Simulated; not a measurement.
**YSb under changes of volume**

One of the cells (29.647 Å³/atom); the others are scaled copies at fixed shape and fractional positions:

```
Sb Y
1.0
     0.00000    3.09500    3.09500
     3.09500    0.00000    3.09500
     3.09500    3.09500    0.00000
Sb Y
1 1
Cartesian
  0.0000 0.0000 0.0000
  3.0950 3.0950 3.0950
```

```yaml
Program: an electronic-structure code
Functional: PBE
Potentials_or_basis: PseudoDojo standard (PBE files)
Cutoff: 1088 eV
Density_cutoff: 4354 eV
k_mesh: 8 × 8 × 8
Occupations: tetrahedron
Spin: spin-orbit coupling, no magnetisation
```

| volume (Å³/atom) | energy over the lowest point (meV/atom) | pressure (GPa) |
| --- | --- | --- |
| 27.868 | ? | ? |
| 28.461 | 12.97 | 3.3 |
| 29.054 | 3.94 | 1.8 |
| 29.647 | 0.00 | 0.5 |
| 30.240 | 0.64 | -0.7 |
| 30.833 | 5.42 | -1.7 |
| 31.426 | 13.94 | -2.7 |

Question: What does the run at 27.868 Å³/atom give?

Answer: Energy over the lowest point 27.63 meV/atom; pressure 4.8 GPa.

Worked out: A Birch-Murnaghan fit of order 3 (a polynomial in V^(-2/3)) to the other rows has its minimum at 29.85 Å³/atom with B0 = V·E''(V) = 60 GPa and B' = 4.2. It gives 27.64 meV/atom at 27.868 Å³/atom, against the run's 27.63, and -dE/dV = 4.8 GPa, against 4.8.

Energies are extrapolated to zero smearing.

Caveats: with tetrahedron occupations forces and stress needn't match the slope of the energy.

Cost: 7 timed runs behind this (PBE single point with spin-orbit coupling; inputs of 2 atoms) took 20 to 30 s of wall time each (median 23 s), on one thread of Arm Neoverse V2. Launch command: `dft run input.yaml --threads 1 --pin off --max-ram 2560MiB --backend cpu --events-out ev --progress --plain --runs-dir out`. The hosts were shared, and the program was a development build.
